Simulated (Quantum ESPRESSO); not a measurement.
# BN (P6_3/mmc): phonons against volume

Aim: how the vibrations of BN shift with volume, and the expansion that follows.

What experiment has found for this phase:
- volume expansion coefficient 39.6 1e-6/K near room temperature (given in “Anisotropic thermo-mechanical response of layered hexagonal boron nitride and black phosphorus: application as a simultaneous pressure and temperature sensor”, 2023, arxiv:2307.07533)

Program: Quantum ESPRESSO 7.5. Level of theory: DFT PBEsol, scalar-relativistic, plane waves, GBRV ultrasoft pseudopotentials. Results are calculated unless marked as measured.

The database entry behind the starting cell differs from later determinations by our own check (about 0.3 % short, minor phase), so it need not match the best structure at ambient conditions.

## (1) The starting structure

Symmetry: P6_3/mmc, No. 194, hexagonal system. Conventional cell: a = 2.498 Å, b = 2.498 Å, c = 6.636 Å, α = 90.00°, β = 90.00°, γ = 120.00°. Nearest to B lie 3 N at 1.44 Å. Nearest to N lie 3 B at 1.44 Å. Farther neighbours and most contacts between anions are not listed.

## (2) A first coarse run

A cheap single point shows whether the cell is a metal or an insulator and how far it is from rest; that sets the k-mesh and the occupations of what follows.

The input, probe.in:

```
&control
   calculation = 'scf'
   prefix = 'x'
   outdir = './tmp'
   pseudo_dir = './pseudo'
   tprnfor = .true.
   tstress = .true.
   verbosity = 'high'
/
&system
   ibrav = 0
   nat = 4
   ntyp = 2
   ecutwfc = 45.0
   ecutrho = 270.0
   occupations = 'smearing'
   smearing = 'gaussian'
   degauss = 0.01
/
&electrons
   conv_thr = 1.0d-07
   mixing_beta = 0.7
   electron_maxstep = 100
/
ATOMIC_SPECIES
 B      10.8100  B.upf
 N      14.0070  N.upf
CELL_PARAMETERS angstrom
     2.498240000    0.000000000    0.000000000
    -1.249120000    2.163539305    0.000000000
     0.000000000    0.000000000    6.635700000
ATOMIC_POSITIONS crystal
 B      0.333333333   0.666666667   0.250000000
 B      0.666666667   0.333333333   0.750000000
 N      0.333333333   0.666666667   0.750000000
 N      0.666666667   0.333333333   0.250000000
K_POINTS automatic
 9 9 4 0 0 0
```

The run is started by

```sh
> OMP_NUM_THREADS=1 mpirun -n 8 pw.x -nk 8 -in probe.in > probe.out
```

The log of the run:

```text
Program PWSCF v.7.5

     This program is part of the open-source Quantum ESPRESSO suite
     for quantum simulation of materials; please cite
         "P. Giannozzi et al., J. Phys.:Condens. Matter 21 395502 (2009);
         "P. Giannozzi et al., J. Phys.:Condens. Matter 29 465901 (2017);
         "P. Giannozzi et al., J. Chem. Phys. 152 154105 (2020);
     in publications or presentations arising from this work. More details at

     Message from routine setup:
     using ibrav=0 with symmetry is DISCOURAGED, use correct ibrav instead

     G-vector sticks info
     --------------------
     sticks:   dense  smooth     PW     G-vecs:    dense   smooth      PW
     Sum         421     283     85                18101     9887    1795

     Using Slab Decomposition

     bravais-lattice index     =            0
     lattice parameter (alat)  =       4.7210  a.u.
     unit-cell volume          =     242.0373 (a.u.)^3
     number of atoms/cell      =            4
     number of atomic types    =            2
     number of electrons       =        16.00
     number of Kohn-Sham states=           12
     kinetic-energy cutoff     =      45.0000  Ry
     charge density cutoff     =     270.0000  Ry
     scf convergence threshold =      1.0E-07
     mixing beta               =       0.7000
     number of iterations used =            8  plain     mixing
     Exchange-correlation= SLA  PW   PSX  PSC
                           (   1   4  10   8   0   0   0)

     celldm(1)=   4.720989  celldm(2)=   0.000000  celldm(3)=   0.000000
     celldm(4)=   0.000000  celldm(5)=   0.000000  celldm(6)=   0.000000

     crystal axes: (cart. coord. in units of alat)
               a(1) = (   1.000000   0.000000   0.000000 )
               a(2) = (  -0.500000   0.866025   0.000000 )
               a(3) = (   0.000000   0.000000   2.656150 )

     reciprocal axes: (cart. coord. in units 2 pi/alat)
               b(1) = (  1.000000  0.577350 -0.000000 )
               b(2) = (  0.000000  1.154701  0.000000 )
               b(3) = (  0.000000 -0.000000  0.376485 )

     PseudoPot. # 1 for B  read from file:
     ./pseudo/B.upf
     Pseudo is Ultrasoft + core correction, Zval =  3.0
     Using radial grid of  781 points,  4 beta functions with:
                l(1) =   0
                l(2) =   0
                l(3) =   1
                l(4) =   1
     Q(r) pseudized with  8 coefficients,  rinner =    1.100   1.100   1.100

     PseudoPot. # 2 for N  read from file:
     ./pseudo/N.upf
     Pseudo is Ultrasoft + core correction, Zval =  5.0
     Using radial grid of  729 points,  4 beta functions with:
                l(1) =   0
                l(2) =   0
                l(3) =   1
                l(4) =   1
     Q(r) pseudized with  8 coefficients,  rinner =    0.900   0.900   0.900

     atomic species   valence    mass     pseudopotential
     B                 3.00    10.81000     B ( 1.00)
     N                 5.00    14.00700     N ( 1.00)

     24 Sym. Ops., with inversion, found (12 have fractional translation)

                                    s                        frac. trans.

      isym =  1     identity

 cryst.   s( 1) = (     1          0          0      )
                  (     0          1          0      )
                  (     0          0          1      )

 cart.    s( 1) = (  1.0000000  0.0000000  0.0000000 )
                  (  0.0000000  1.0000000  0.0000000 )
                  (  0.0000000  0.0000000  1.0000000 )

      isym =  2     180 deg rotation - cart. axis [0,0,1]

 cryst.   s( 2) = (    -1          0          0      )    f =(  0.0000000 )
                  (     0         -1          0      )       (  0.0000000 )
                  (     0          0          1      )       ( -0.5000000 )

 cart.    s( 2) = ( -1.0000000  0.0000000  0.0000000 )    f =(  0.0000000 )
                  (  0.0000000 -1.0000000  0.0000000 )       (  0.0000000 )
                  (  0.0000000  0.0000000  1.0000000 )       ( -1.3280750 )

      isym =  3     180 deg rotation - cart. axis [0,1,0]

 cryst.   s( 3) = (    -1          0          0      )    f =(  0.0000000 )
                  (     1          1          0      )       (  0.0000000 )
                  (     0          0         -1      )       (  0.5000000 )

 cart.    s( 3) = ( -1.0000000  0.0000000  0.0000000 )    f =(  0.0000000 )
                  (  0.0000000  1.0000000  0.0000000 )       (  0.0000000 )
                  (  0.0000000  0.0000000 -1.0000000 )       (  1.3280750 )

      isym =  4     180 deg rotation - cart. axis [1,0,0]

 cryst.   s( 4) = (     1          0          0      )
                  (    -1         -1          0      )
                  (     0          0         -1      )

 cart.    s( 4) = (  1.0000000  0.0000000  0.0000000 )
                  (  0.0000000 -1.0000000  0.0000000 )
                  (  0.0000000  0.0000000 -1.0000000 )

      isym =  5      60 deg rotation - cryst. axis [0,0,1]

 cryst.   s( 5) = (     1          1          0      )    f =(  0.0000000 )
                  (    -1          0          0      )       (  0.0000000 )
                  (     0          0          1      )       ( -0.5000000 )

 cart.    s( 5) = (  0.5000000 -0.8660254  0.0000000 )    f =(  0.0000000 )
                  (  0.8660254  0.5000000  0.0000000 )       (  0.0000000 )
                  (  0.0000000  0.0000000  1.0000000 )       ( -1.3280750 )

      isym =  6      60 deg rotation - cryst. axis [0,0,-1]

 cryst.   s( 6) = (     0         -1          0      )    f =(  0.0000000 )
                  (     1          1          0      )       ( -0.0000000 )
                  (     0          0          1      )       ( -0.5000000 )

 cart.    s( 6) = (  0.5000000  0.8660254  0.0000000 )    f =(  0.0000000 )
                  ( -0.8660254  0.5000000  0.0000000 )       ( -0.0000000 )
                  (  0.0000000  0.0000000  1.0000000 )       ( -1.3280750 )

      isym =  7     120 deg rotation - cryst. axis [0,0,1]

 cryst.   s( 7) = (     0          1          0      )
                  (    -1         -1          0      )
                  (     0          0          1      )

 cart.    s( 7) = ( -0.5000000 -0.8660254  0.0000000 )
                  (  0.8660254 -0.5000000  0.0000000 )
                  (  0.0000000  0.0000000  1.0000000 )

      isym =  8     120 deg rotation - cryst. axis [0,0,-1]

 cryst.   s( 8) = (    -1         -1          0      )
                  (     1          0          0      )
                  (     0          0          1      )

 cart.    s( 8) = ( -0.5000000  0.8660254  0.0000000 )
[...]
k = 0.1111 0.4491 0.0000 (  1237 PWs)   bands (ev):

[...]
k = 0.1111 0.4491 0.0941 (  1240 PWs)   bands (ev):

[...]
k = 0.1111 0.4491-0.1882 (  1232 PWs)   bands (ev):

[...]
k = 0.1111 0.5774 0.0000 (  1245 PWs)   bands (ev):

[...]
k = 0.1111 0.5774 0.0941 (  1238 PWs)   bands (ev):

[...]
k = 0.1111 0.5774-0.1882 (  1242 PWs)   bands (ev):

[...]
k = 0.2222 0.3849 0.0000 (  1241 PWs)   bands (ev):

[...]
k = 0.2222 0.3849 0.0941 (  1241 PWs)   bands (ev):

[...]
occupation numbers
[...]
k = 0.2222 0.3849-0.1882 (  1238 PWs)   bands (ev):

[...]
occupation numbers
[...]
k = 0.2222 0.5132 0.0000 (  1243 PWs)   bands (ev):

[...]
occupation numbers
[...]
k = 0.2222 0.5132 0.0941 (  1242 PWs)   bands (ev):

[...]
occupation numbers
[...]
k = 0.2222 0.5132-0.1882 (  1244 PWs)   bands (ev):

    -9.5486  -9.5486  -3.4820  -3.4820  -1.4050  -1.4050   4.1376   4.1376
     9.6949   9.6949  16.8914  16.8914

     occupation numbers
     1.0000   1.0000   1.0000   1.0000   1.0000   1.0000   1.0000   1.0000
     0.0000   0.0000   0.0000   0.0000

          k = 0.3333 0.5774 0.0000 (  1251 PWs)   bands (ev):

    -9.2048  -9.2048  -3.3645  -3.1988  -2.4249  -2.4249   4.6147   4.6147
     9.5390   9.5390  15.2299  17.8652

     occupation numbers
     1.0000   1.0000   1.0000   1.0000   1.0000   1.0000   1.0000   1.0000
     0.0000   0.0000   0.0000   0.0000

          k = 0.3333 0.5774 0.0941 (  1248 PWs)   bands (ev):

    -9.2046  -9.2046  -3.3408  -3.2236  -2.4286  -2.4286   4.6565   4.6565
     9.4249   9.4249  15.5543  18.1969

     occupation numbers
     1.0000   1.0000   1.0000   1.0000   1.0000   1.0000   1.0000   1.0000
     0.0000   0.0000   0.0000   0.0000

          k = 0.3333 0.5774-0.1882 (  1260 PWs)   bands (ev):

    -9.2044  -9.2044  -3.2828  -3.2828  -2.4323  -2.4323   4.6994   4.6994
     9.3124   9.3124  16.4694  16.4694

     occupation numbers
     1.0000   1.0000   1.0000   1.0000   1.0000   1.0000   1.0000   1.0000
     0.0000   0.0000   0.0000   0.0000

     the Fermi energy is     6.8029 ev

!    total energy              =     -53.28728604 Ry
     estimated scf accuracy    <       0.00000001 Ry
     smearing contrib. (-TS)   =      -0.00000000 Ry
     internal energy E=F+TS    =     -53.28728604 Ry

     The total energy is F=E-TS. E is the sum of the following terms:
     one-electron contribution =     -16.09143994 Ry
     hartree contribution      =      16.33099020 Ry
     xc contribution           =     -16.78257014 Ry
     ewald contribution        =     -36.74426616 Ry

     convergence has been achieved in   7 iterations

     Forces acting on atoms (cartesian axes, Ry/au):

     atom    1 type  1   force =     0.00000000    0.00000000    0.00000000
     atom    2 type  1   force =     0.00000000    0.00000000   -0.00000000
     atom    3 type  2   force =     0.00000000   -0.00000000    0.00000000
     atom    4 type  2   force =     0.00000000    0.00000000   -0.00000000
     The non-local contrib.  to forces
     atom    1 type  1   force =     0.00000000    0.00000000    0.00000000
     atom    2 type  1   force =     0.00000000   -0.00000000    0.00000000
     atom    3 type  2   force =    -0.00000000   -0.00000000    0.00000000
     atom    4 type  2   force =     0.00000000    0.00000000    0.00000000
     The ionic contribution  to forces
     atom    1 type  1   force =     0.00000002   -0.00000001   -0.00000000
     atom    2 type  1   force =    -0.00000002    0.00000001    0.00000000
     atom    3 type  2   force =     0.00000002   -0.00000001    0.00000000
     atom    4 type  2   force =    -0.00000002    0.00000001    0.00000000
     The local contribution  to forces
     atom    1 type  1   force =    -0.00000000    0.00000000    0.00000000
     atom    2 type  1   force =     0.00000001   -0.00000000    0.00000000
     atom    3 type  2   force =     0.00000002   -0.00000001   -0.00000001
     atom    4 type  2   force =    -0.00000006    0.00000003   -0.00000001
     The core correction contribution to forces
[...]
The Hubbard contrib.    to forces
     atom    1 type  1   force =     0.00000000    0.00000000    0.00000000
     atom    2 type  1   force =     0.00000000    0.00000000    0.00000000
     atom    3 type  2   force =     0.00000000    0.00000000    0.00000000
     atom    4 type  2   force =     0.00000000    0.00000000    0.00000000
     The SCF correction term to forces
     atom    1 type  1   force =    -0.00000000    0.00000000    0.00000000
     atom    2 type  1   force =    -0.00000000    0.00000000    0.00000000
     atom    3 type  2   force =    -0.00000000    0.00000000    0.00000000
     atom    4 type  2   force =     0.00000000   -0.00000000    0.00000000

     Total force =     0.000000     Total SCF correction =     0.000000

     Computing stress (Cartesian axis) and pressure

          total   stress  (Ry/bohr**3)                   (kbar)     P=       25.50
   0.00022778  -0.00000000   0.00000000           33.51       -0.00        0.00
  -0.00000000   0.00022778   0.00000000           -0.00       33.51        0.00
  -0.00000000  -0.00000000   0.00006445           -0.00       -0.00        9.48

     kinetic stress (kbar)  11686.62     -0.00      0.00
                               -0.00  11686.62     -0.00
                                0.00      0.00  12945.19

     local   stress (kbar) -20709.65     -0.00      0.00
                               -0.00 -20709.65      0.00
                                0.00      0.00  18890.47

     nonloc. stress (kbar)   2555.69      0.00      0.00
                                0.00   2555.69      0.00
                                0.00      0.00   2494.53

     hartree stress (kbar)   7418.94     -0.00      0.00
                               -0.00   7418.94      0.00
                                0.00      0.00  -4912.26

     exc-cor stress (kbar)  -1629.35      0.00      0.00
                                0.00  -1629.35      0.00
                                0.00      0.00  -1673.93

     corecor stress (kbar)  -1341.46     -0.00      0.00
                               -0.00  -1341.46     -0.00
                                0.00     -0.00  -1296.69

     ewald   stress (kbar)   2052.72      0.00      0.00
                                0.00   2052.72     -0.00
                                0.00     -0.00 -26437.82

     hubbard stress (kbar)      0.00      0.00      0.00
                                0.00      0.00      0.00
                                0.00      0.00      0.00

     DFT-D   stress (kbar)      0.00      0.00      0.00
[...]
XDM     stress (kbar)      0.00      0.00      0.00
[...]
dft-nl  stress (kbar)      0.00      0.00      0.00
                                0.00      0.00      0.00
                                0.00      0.00      0.00

     TS-vdW  stress (kbar)      0.00      0.00      0.00
                                0.00      0.00      0.00
                                0.00      0.00      0.00

     MDB     stress (kbar)      0.00      0.00      0.00
                                0.00      0.00      0.00
                                0.00      0.00      0.00

     3D-RISM stress (kbar)      0.00      0.00      0.00
                                0.00      0.00      0.00
                                0.00      0.00      0.00

     Writing all to output data dir ./tmp/x.save/ :
     XML data file, charge density, pseudopotentials, collected wavefunctions

   JOB DONE.
```

Wall time 2 s (8 MPI ranks of Arm Neoverse V2, shared host).

This step gave:

```
volume per atom   : 8.967 Å³
pressure          : 2.550 GPa
gap on the k-mesh : 4.321 eV
```

The start is under 2.6 GPa at this level and looks like an insulator or semiconductor on this mesh.

(Part 1 of 9 ends here.)

[Logs are printed without paths, hosts, clocks, repeated set-up lines and the standing remarks that a program may print on its own settings, such as how far it seeks lower states.]

[Hosts, paths, dates, database ids (printed as entryN), source tags and the programs' standing remarks are cut or masked in the printed files.]

[A step with changed settings may run another functional than the one named; its input shows which.]

[Of the runs on displaced cells, only some may be shown.]
